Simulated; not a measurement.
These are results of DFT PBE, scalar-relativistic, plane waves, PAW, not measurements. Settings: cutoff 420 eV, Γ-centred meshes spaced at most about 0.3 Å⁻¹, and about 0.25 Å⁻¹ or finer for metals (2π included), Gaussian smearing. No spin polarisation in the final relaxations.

These are static total energies at zero pressure.

Two forms of HfTe₃ were relaxed alike.

A.

```
Hf Te
1.0
     4.91761    0.00000    0.00000
     0.00000    4.91761    0.00000
     0.00000    0.00000    7.83764
Hf Te
1 3
Direct
  0.00000 0.00000 0.65591
  0.50000 0.00000 0.83992
  0.00000 0.50000 0.83992
  0.00000 0.00000 0.32087
```

B.

```
Hf Te
1.0
     0.00000    4.04012    4.62430
     3.06338    0.00000    4.62430
     3.06338    4.04012    0.00000
Hf Te
1 3
Direct
  0.50000 0.50000 0.50000
  0.00000 0.50000 0.50000
  0.50000 0.00000 0.00000
  0.00000 0.00000 0.00000
```

Question: Which is lower in energy, and by how much?

Answer: A is lower, by 244 meV/atom. A has space group P4mm (No. 99), 47.4 Å³/atom and no gap on its mesh; B has space group Fmmm (No. 69), 28.6 Å³/atom and no gap. Counting Te atoms around Hf (those within 1.25 times the shortest such distance or 1.15 times the sum of covalent radii, 1.27 where that leaves under three), A has Hf 5 and B has Hf 6. In A, Hf is surrounded by 1 Te at 2.63 Å and 4 Te at 2.85 Å; around Te on a site of symmetry 2mm lie 2 Hf at 2.85 Å and 4 Te at 3.48 Å; Te on a site of symmetry 4mm is surrounded by 1 Hf at 2.63 Å. In B, around Hf lie 6 Te at 3.06–3.07 Å; Te on a site of symmetry 2/m has 4 Te at 3.06–3.07 Å and 2 Hf at 3.07 Å; Te on a site of symmetry mmm has 2 Hf at 3.06 Å and 4 Te at 3.07 Å. Both come from invented guesses. A third cell relaxed alike, in P2_1/m (a Materials Project cell), lies 0.48 eV/atom below the lower of the two.

Weakly bound directions are ill-defined at this level, which has no dispersion term (P4mm), and this can change margins and order among such cells. These runs have no spin–orbit coupling, which can matter for Hf and Te. Cells relaxed within their symmetry can be saddle points.

Timing: 3 of the runs behind this (PBE cell relaxation; inputs of 4 to 8 atoms) took 4.5 to 14 min of wall time each, on one thread of Arm Neoverse V1. Launch command: `dft run input.yaml --threads 1 --pin off --max-ram 2560MiB --backend cpu --events-out ev --progress --plain --runs-dir out`. The hosts were shared, so the times are rough. The program was a development build.
